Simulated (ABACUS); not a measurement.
# Si (Fd-3m) in ABACUS: a series of runs

The runs below take Si through band structure, with PBEsol, r2SCAN, rPW86PBE, BLYP, PBE.

All numbers are computed with ABACUS 3.10.1; they aren't measurements. Logs are shortened: lines on timing, memory, paths and dates and some standing lists are left out, and cuts for length are marked.

### Step 1. The structure

It takes space group Fd-3m (No. 227, cubic). Conventional cell: a = 5.444 Å, b = 5.444 Å, c = 5.444 Å, α = 90.00°, β = 90.00°, γ = 90.00°. Si (site symmetry -43m) is surrounded by 4 Si at 2.36 Å.

### Step 2. Band structure, PBEsol

Input file INPUT:

```
INPUT_PARAMETERS
suffix              Si
calculation         nscf
basis_type          pw
pseudo_dir          ./
symmetry            -1
dft_functional      pbesol
ecutwfc             40.0
pseudo_rcut         10
nspin               1
nbands              14
ks_solver           dav
smearing_method     fd
smearing_sigma      0.00367493
scf_thr             1e-08
scf_nmax            100
mixing_type         broyden
mixing_beta         0.7
ecutrho             320.0
init_chg            file
pw_diag_thr         1e-07
out_band            1
kpar                4
```

Input file STRU:

```
ATOMIC_SPECIES
Si 28.0850 si_pbesol_v1.uspp.F.UPF

LATTICE_CONSTANT
1.8897261246

LATTICE_VECTORS
0.0000000000 2.7218511865 2.7218511865
2.7218511865 0.0000000000 2.7218511865
2.7218511865 2.7218511865 0.0000000000

ATOMIC_POSITIONS
Direct

Si
0.0
2
0.5000000000 0.5000000000 0.5000000000 1 1 1
0.7500000000 0.7500000000 0.7500000000 1 1 1
```

Input file KPT:

```
K_POINTS
12
Line
0.00000000 0.00000000 0.00000000 10 // G
0.50000000 0.00000000 0.50000000 10 // X
0.50000000 0.25000000 0.75000000 10 // W
0.37500000 0.37500000 0.75000000 10 // K
0.00000000 0.00000000 0.00000000 10 // G
0.50000000 0.50000000 0.50000000 10 // L
0.62500000 0.25000000 0.62500000 10 // U
0.50000000 0.25000000 0.75000000 10 // W
0.50000000 0.50000000 0.50000000 10 // L
0.37500000 0.37500000 0.75000000 1 // K
0.62500000 0.25000000 0.62500000 10 // U
0.50000000 0.00000000 0.50000000 1 // X
```

Potentials or basis: GBRV ultrasoft 1.5 PBEsol, plane waves.

The run is started by

```
OMP_NUM_THREADS=1 mpirun -np 4 abacus > log
```

running log:

```text
ABACUS v3.10.1

               Atomic-orbital Based Ab-initio Computation at UStc

 ------------------------------------------------------------------------------------

 READING GENERAL INFORMATION
                           global_out_dir = OUT.Si/
                           global_in_card = INPUT
                               pseudo_dir = ./
                              orbital_dir =
                                    DSIZE = 4
                                    GSIZE = 1

 READING UNITCELL INFORMATION
                                    ntype = 1
                  lattice constant (Bohr) = 1.88973
              lattice constant (Angstrom) = 1

 READING ATOM TYPE 1
                               atom label = Si
                      L=0, number of zeta = 1
                      L=1, number of zeta = 1
                      L=2, number of zeta = 1
             number of atom for this type = 2

                        TOTAL ATOM NUMBER = 2
DIRECT COORDINATES
    atom                   x                   y                   z     mag                  vx                  vy                  vz
taud_Si1            0.5000000000        0.5000000000        0.5000000000  0.0000        0.0000000000        0.0000000000        0.0000000000
taud_Si2            0.7500000000        0.7500000000        0.7500000000  0.0000        0.0000000000        0.0000000000        0.0000000000

                          Volume (Bohr^3) = 272.157
                             Volume (A^3) = 40.3295

 Lattice vectors: (Cartesian coordinate: in unit of a_0)
                   +0            +2.72185            +2.72185
             +2.72185                  +0            +2.72185
             +2.72185            +2.72185                  +0
 Reciprocal vectors: (Cartesian coordinate: in unit of 2 pi/a_0)
            -0.183699           +0.183699           +0.183699
            +0.183699           -0.183699           +0.183699
            +0.183699           +0.183699           -0.183699
 The esolver type has been set to : ksdft_pw

                PAO radial cut off (Bohr) = 10

 Read in pseudopotential file is si_pbesol_v1.uspp.F.UPF
                     pseudopotential type = US
          exchange-correlation functional = PBEsol
                 nonlocal core correction = 1
                        valence electrons = 4
                                     lmax = 2
                           number of zeta = 2
                     number of projectors = 6
                           L of projector = 0
                           L of projector = 0
                           L of projector = 1
                           L of projector = 1
                           L of projector = 2
                           L of projector = 2
 XC functional updated to : pbesol
          exchange-correlation functional = PBESOL
     initial pseudo atomic orbital number = 8

 SETUP THE ELECTRONS NUMBER
            electron number of element Si = 4
      total electron number of element Si = 8
            AUTOSET number of electrons:  = 8
                           occupied bands = 4
                                   NBANDS = 14
                                   NLOCAL = 18

 SETUP THE PLANE WAVE BASIS
 energy cutoff for charge/potential (unit:Ry) = 160
            fft grid for charge/potential = [ 30, 30, 30 ]
                        fft grid division = [ 1, 1, 1 ]
        big fft grid for charge/potential = [ 45, 45, 45 ]
                                     nbxx = 91125
                                     nrxx = 27000

 SETUP PLANE WAVES FOR CHARGE/POTENTIAL
                    number of plane waves = 9377
[... 95 lines left out ...]
 projector 2 L=0
 projector 3 L=1
 projector 4 L=1
 projector 5 L=2
 projector 6 L=2
      TOTAL NUMBER OF NONLOCAL PROJECTORS = 36

 Init Non-Local PseudoPotential table :
 Init Non-Local-Pseudopotential done.

                                     npwx = 1211

 Make real space PAO into reciprocal space.
       max mesh points in Pseudopotential = 717
     dq(describe PAO in reciprocal space) = 0.01
                                    max q = 763

 number of pseudo atomic orbitals for Si is 2
WARNING: norm of atomic wavefunction # 2 of atomic type Si is 0.999839, renormalized

 -------------------------------------------
 NONSELF-CONSISTENT
 -------------------------------------------
                                 init_chg = file
 try to read charge from file
 Read in the charge density: OUT.Si//Si-CHARGE-DENSITY.restart

 PW ALGORITHM --------------- ION=   1  ELEC=   1--------------------------------
 k(1/102) Iter steps (avg)=11 threshold=1e-07
 k(2/102) Iter steps (avg)=12 threshold=1e-07
 k(3/102) Iter steps (avg)=11 threshold=1e-07
 k(4/102) Iter steps (avg)=11 threshold=1e-07
 k(5/102) Iter steps (avg)=11 threshold=1e-07
 k(6/102) Iter steps (avg)=14 threshold=1e-07
 k(7/102) Iter steps (avg)=14 threshold=1e-07
 k(8/102) Iter steps (avg)=25 threshold=1e-07
 k(9/102) Iter steps (avg)=19 threshold=1e-07
 k(10/102) Iter steps (avg)=14 threshold=1e-07
[... 6 lines left out ...]
 k(17/102) Iter steps (avg)=21 threshold=1e-07
 k(18/102) Iter steps (avg)=24 threshold=1e-07
 k(19/102) Iter steps (avg)=21 threshold=1e-07
 k(20/102) Iter steps (avg)=19 threshold=1e-07
 k(21/102) Iter steps (avg)=19 threshold=1e-07
 k(22/102) Iter steps (avg)=19 threshold=1e-07
 k(23/102) Iter steps (avg)=19 threshold=1e-07
 k(24/102) Iter steps (avg)=22 threshold=1e-07
 k(25/102) Iter steps (avg)=22 threshold=1e-07
 k(26/102) Iter steps (avg)=23 threshold=1e-07
[... levels at 26 k points of this process ...]

 Density error is 0.00000000000
                          Error Threshold = 1.00000000000e-07
----------------------------------------------------------
     Energy           Rydberg                 eV
----------------------------------------------------------
 E_KohnSham     -19.1329172778       -260.3166943411
 E_KS(sigma->0) -19.1329010666       -260.3164737756
 E_Harris       -19.1329172778       -260.3166943411
 E_band         0.5832666974         7.9357505388
 E_one_elec     5.0390378182         68.5596267648
 E_Hartree      1.1052069985         15.0371126487
 E_xc           -8.5204706518        -115.9269505063
 E_Ewald        -16.7566590202       -227.9860421172
 E_entropy(-TS) -0.0000324225        -0.0004411311
 E_descf        0.0000000000         0.0000000000
 E_exx          0.0000000000         0.0000000000
 E_Fermi        0.4666643067         6.3492936238
----------------------------------------------------------

 charge density convergence is achieved
 final etot is -260.31669434 eV
 EFERMI = 6.3492936238 eV

 STATE ENERGY(eV) AND OCCUPATIONS    NSPIN == 1
 1/26 kpoint (Cartesian) = 0.0000 0.0000 0.0000 (1211 pws)
       1       -5.85932      0.0196078
       2        6.08114      0.0195164
       3        6.08114      0.0195164
       4        6.08114      0.0195164
       5        8.59534    6.07479e-22
       6        8.59534    6.07479e-22
       7        8.59534    6.07478e-22
       8        9.30787    3.93177e-28
       9        13.7620    8.06628e-67
      10        13.7741    6.32711e-67
      11        13.7741    6.32710e-67
      12        17.1549        0.00000
      13        17.1549        0.00000
      14        17.1549        0.00000
[... 66 lines left out ...]
       1       -4.78042      0.0196078
       2        2.55780      0.0196078
       3        4.18520      0.0196078
       4        4.18520      0.0196078
       5        7.12382    3.67282e-09
       6        9.11115    2.01028e-26
       7        11.7802    1.31815e-49
       8        11.7802    1.31815e-49
       9        14.0176    4.85990e-69
      10        14.9749    2.35252e-77
      11        17.2647        0.00000
      12        18.9377        0.00000
      13        18.9377        0.00000
      14        19.5920        0.00000

[... levels at 20 further k points ...]

 --------------------------------------------
 !FINAL_ETOT_IS -260.3166943411196 eV
 --------------------------------------------

 Output bands in file: OUT.Si/BANDS_1.dat
```

stdout:

```text
ABACUS v3.10.1

               Atomic-orbital Based Ab-initio Computation at UStc

 dft_functional readin is: pbesol
 dft_functional in pseudopot file is: PBEsol
 Please make sure this is what you need
 UNIFORM GRID DIM        : 30 * 30 * 30
 UNIFORM GRID DIM(BIG)   : 45 * 45 * 45
 UNIFORM GRID DIM(DENSE) : 45 * 45 * 45
 ---------------------------------------------------------
 ---------------------------------------------------------
 SPIN    KPOINTS         PROCESSORS  THREADS
 1       102             4           4
 ---------------------------------------------------------
 Use plane wave basis
 ---------------------------------------------------------
 ELEMENT NATOM       XC
 Si      2
 ---------------------------------------------------------
 Initial plane wave basis and FFT box
 ---------------------------------------------------------
 -------------------------------------------
 NONSELF-CONSISTENT :
 -------------------------------------------
 START CHARGE      : file
 ITER       ETOT/eV          EDIFF/eV         DRHO     TIME/s
 DA1     -2.60316694e+02   0.00000000e+00   0.0000e+00   2.57
```

Run time: 3.4 s. Hardware: 4 MPI ranks of Intel Xeon Platinum 8559C (Emerald Rapids), shared host; peak memory 0.6 GiB.

What came out:

| Property | Result |
| --- | --- |
| Band gap along the path | 0.48 eV, indirect (least direct gap 2.51 eV) |

Levels at the corners of the path, in eV from the Fermi level:
```
point  band 2  band 3  band 4  band 5  band 6  band 7
    Γ   -0.27   -0.27   -0.27    2.24    2.24    2.24
    X   -8.08   -3.13   -3.13    0.33    0.33    9.72
    W   -7.92   -4.15   -4.15    3.90    3.90    4.64
    K   -7.50   -4.60   -2.70    0.83    3.76    7.12
    Γ   -0.27   -0.27   -0.27    2.24    2.24    2.24
    L   -7.26   -1.47   -1.47    1.16    3.01    3.01
    U   -7.50   -4.60   -2.70    0.83    3.76    7.12
    W   -7.92   -4.15   -4.15    3.90    3.90    4.64
    L   -7.26   -1.47   -1.47    1.16    3.01    3.01
    K   -7.50   -4.60   -2.70    0.83    3.76    7.12
    U   -7.50   -4.60   -2.70    0.83    3.76    7.12
    X   -8.08   -3.13   -3.13    0.33    0.33    9.72
```

Caveat: the density is read from an earlier self-consistent run, whose mesh may be coarse.

### Step 3. Band structure, r2SCAN

Input file INPUT:

```
INPUT_PARAMETERS
suffix              Si
calculation         nscf
basis_type          lcao
pseudo_dir          ./
orbital_dir         ./
symmetry            -1
dft_functional      MGGA_X_R2SCAN+MGGA_C_R2SCAN
ecutwfc             100.0
pseudo_rcut         10
nspin               1
nbands              14
ks_solver           genelpa
smearing_method     fd
smearing_sigma      0.00367493
scf_thr             1e-07
scf_nmax            100
mixing_type         broyden
mixing_beta         0.7
mixing_tau          1
init_chg            file
out_band            1
```

STRU: that of step 2 with these lines changed.

```diff
@@ -1,3 +1,6 @@
 ATOMIC_SPECIES
-Si 28.0850 si_pbesol_v1.uspp.F.UPF
+Si 28.0850 Si_ONCV_PBE-1.2.upf
+
+NUMERICAL_ORBITAL
+Si_confined-atom_7au_2s2p1d.orb
```

KPT is that of step 2.

Potentials or basis: SG15 ONCV 1.2 PBE, DZP LCAO (the cutoffs set its grid).

The run is started by

```
OMP_NUM_THREADS=1 mpirun -np 4 abacus > log
```

running log:

```text
ABACUS v3.10.1

               Atomic-orbital Based Ab-initio Computation at UStc

 ------------------------------------------------------------------------------------

 READING GENERAL INFORMATION
                           global_out_dir = OUT.Si/
                           global_in_card = INPUT
                               pseudo_dir = ./
                              orbital_dir = ./
                                    DSIZE = 4
                                    GSIZE = 1

 READING UNITCELL INFORMATION
                                    ntype = 1
                  lattice constant (Bohr) = 1.88973
              lattice constant (Angstrom) = 1

 READING ATOM TYPE 1
                               atom label = Si
                      L=0, number of zeta = 2
                      L=1, number of zeta = 2
                      L=2, number of zeta = 1
             number of atom for this type = 2

                        TOTAL ATOM NUMBER = 2
DIRECT COORDINATES
    atom                   x                   y                   z     mag                  vx                  vy                  vz
taud_Si1            0.5000000000        0.5000000000        0.5000000000  0.0000        0.0000000000        0.0000000000        0.0000000000
taud_Si2            0.7500000000        0.7500000000        0.7500000000  0.0000        0.0000000000        0.0000000000        0.0000000000

                          Volume (Bohr^3) = 272.157
                             Volume (A^3) = 40.3295

 Lattice vectors: (Cartesian coordinate: in unit of a_0)
                   +0            +2.72185            +2.72185
             +2.72185                  +0            +2.72185
             +2.72185            +2.72185                  +0
[... 166 lines left out ...]

 Density error is 0.00000000000
----------------------------------------------------------
     Energy           Rydberg                 eV
----------------------------------------------------------
 E_KohnSham     -15.7691953253       -214.5509092996
 E_KS(sigma->0) -15.7691939788       -214.5508909793
 E_Harris       -15.7691953253       -214.5509092996
 E_band         0.4270390377         5.8101641806
 E_one_elec     4.6940207590         63.8654288520
 E_Hartree      1.1012006978         14.9826041321
 E_xc           -4.8077550689        -65.4128635260
 E_Ewald        -16.7566590201       -227.9860421171
 E_entropy(-TS) -0.0000026930        -0.0000366406
 E_descf        0.0000000000         0.0000000000
 E_exx          0.0000000000         0.0000000000
 E_Fermi        0.4792704052         6.5208083938
----------------------------------------------------------

 charge density convergence is achieved
 final etot is -214.55090930 eV
 EFERMI = 6.5208083938 eV

 STATE ENERGY(eV) AND OCCUPATIONS    NSPIN == 1
 1/102 kpoint (Cartesian) = 0.0000 0.0000 0.0000 (1160 pws)
       1       -6.48321      0.0196078
       2        6.11157      0.0196024
       3        6.11157      0.0196024
       4        6.11157      0.0196024
       5        8.82566    1.87379e-22
       6        8.82566    1.87379e-22
       7        8.82566    1.87379e-22
       8        9.79751    6.78158e-31
       9        14.2714    9.36181e-70
      10        14.2714    9.36181e-70
      11        15.4120    1.15966e-79
      12        18.8583        0.00000
      13        18.8583        0.00000
      14        18.8583        0.00000
[... 66 lines left out ...]
       1       -5.36259      0.0196078
       2        2.34730      0.0196078
       3        4.10922      0.0196078
       4        4.10922      0.0196078
       5        7.39916    4.60400e-10
       6        9.89152    1.03466e-31
       7        12.2812    1.81184e-52
       8        12.2812    1.81184e-52
       9        14.7080    1.51040e-73
      10        15.5889    3.36967e-81
      11        18.9299        0.00000
      12        20.9708        0.00000
      13        20.9708        0.00000
      14        24.3418        0.00000

[... levels at 96 further k points ...]

 --------------------------------------------
 !FINAL_ETOT_IS -214.5509092996332 eV
 --------------------------------------------

 Output bands in file: OUT.Si/BANDS_1.dat
```

stdout:

```text
ABACUS v3.10.1

               Atomic-orbital Based Ab-initio Computation at UStc

 dft_functional readin is: MGGA_X_R2SCAN+MGGA_C_R2SCAN
 dft_functional in pseudopot file is: PBE
 Please make sure this is what you need
 UNIFORM GRID DIM        : 48 * 48 * 48
 UNIFORM GRID DIM(BIG)   : 12 * 12 * 12
func,idMGGA_X_R2SCAN 497
func,idMGGA_C_R2SCAN 498
 ---------------------------------------------------------
 ---------------------------------------------------------
 SPIN    KPOINTS         PROCESSORS  THREADS     NBASE
 1       102             4           4           26
 ---------------------------------------------------------
 Use Systematically Improvable Atomic bases
 ---------------------------------------------------------
 ELEMENT ORBITALS        NBASE       NATOM       XC
 Si      2s2p1d-7au      13          2
 ---------------------------------------------------------
 Initial plane wave basis and FFT box
 ---------------------------------------------------------
 -------------------------------------------
 NONSELF-CONSISTENT :
 -------------------------------------------
 START CHARGE      : file
 ITER       ETOT/eV          EDIFF/eV         DRHO         DKIN     TIME/s
 GE1     -2.14550909e+02   0.00000000e+00   0.0000e+00   0.0000e+00   0.47
```

Wall time 1.2 s (4 MPI ranks of Intel Xeon Platinum 8488C (Sapphire Rapids), shared host); peak memory 0.36 GiB.

Results:

| Item | Value |
| --- | --- |
| Band gap along the path | 0.75 eV, indirect (least direct gap 2.71 eV) |

Levels at the corners of the path, in eV from the Fermi level:
| point | band 1 | band 2 | band 3 | band 4 | band 5 | band 6 | band 7 | band 8 |
| --- | --- | --- | --- | --- | --- | --- | --- | --- |
| Γ | -13.01 | -0.42 | -0.42 | -0.42 | 2.30 | 2.30 | 2.30 | 3.27 |
| X | -8.70 | -8.70 | -3.44 | -3.44 | 0.53 | 0.53 | 10.36 | 10.36 |
| W | -8.56 | -8.56 | -4.45 | -4.45 | 4.28 | 4.28 | 4.95 | 4.95 |
| K | -9.16 | -8.10 | -4.91 | -2.99 | 0.98 | 4.15 | 7.55 | 8.25 |
| Γ | -13.01 | -0.42 | -0.42 | -0.42 | 2.30 | 2.30 | 2.30 | 3.27 |
| L | -10.63 | -7.77 | -1.70 | -1.70 | 1.25 | 3.15 | 3.15 | 9.00 |
| U | -9.16 | -8.10 | -4.91 | -2.99 | 0.98 | 4.15 | 7.55 | 8.25 |
| W | -8.56 | -8.56 | -4.45 | -4.45 | 4.28 | 4.28 | 4.95 | 4.95 |
| L | -10.63 | -7.77 | -1.70 | -1.70 | 1.25 | 3.15 | 3.15 | 9.00 |
| K | -9.16 | -8.10 | -4.91 | -2.99 | 0.98 | 4.15 | 7.55 | 8.25 |
| U | -9.16 | -8.10 | -4.91 | -2.99 | 0.98 | 4.15 | 7.55 | 8.25 |
| X | -8.70 | -8.70 | -3.44 | -3.44 | 0.53 | 0.53 | 10.36 | 10.36 |

Caveat: the atomic orbitals were generated for these runs and aren't a published set; the density is read from an earlier self-consistent run, whose mesh may be coarse; the basis of atomic orbitals isn't converged, which shifts pressures, moduli and gaps.

(Continued in part 2 of 2.)
